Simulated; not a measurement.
Runs of the program on CsBr. It takes space group Fm-3m (No. 225, cubic). Conventional cell: a = 7.322 Å, b = 7.322 Å, c = 7.322 Å, α = 90.00°, β = 90.00°, γ = 90.00°. Cs (site symmetry m-3m) has 6 Br at 3.66 Å as nearest neighbours. Br (site symmetry m-3m) is surrounded by 6 Cs at 3.66 Å. The cell comes from a database or a generator and needn't be the stable form of this composition.

```csv
level,gap on the mesh (eV),pressure (GPa),relaxed volume (Å³/atom)
revPBE,4.35,0.0,54.92
RPBE,4.31,0.0,55.73
BLYP,(b),0.0,(a)
PBEsol,4.33,0.0,(c)
LDA,4.23,0.0,43.34
```

Alike in all rows: task relaxation of cell and atoms; potentials or basis all-electron LAPW, scalar-relativistic; no spin polarisation; cell relaxed; k mesh 6 × 6 × 6; smearing fermi-dirac 0.05 eV; basis error allowed 0.001 eV/atom.

Estimate the missing entries.

(a) 54.02; (b) 4.08; (c) 46.57.

Caveats: spin-orbit coupling is left out, which moves the levels of the heavy elements.

A k mesh can miss the band edges, and the runs leave out spin-orbit coupling on Br, Cs.

Runs at the PBE level aren't shown here.

Wall time of the runs with 2 atoms in the input: PBEsol cell relaxation, 20 s; BLYP cell relaxation, 22 s; RPBE cell relaxation, 22 s; revPBE cell relaxation, 22 s; LDA cell relaxation, 23 s. They ran on one thread of Arm Neoverse N1. This isn't a like-for-like benchmark. The hosts were shared, so the times are rough. The program was a development build.
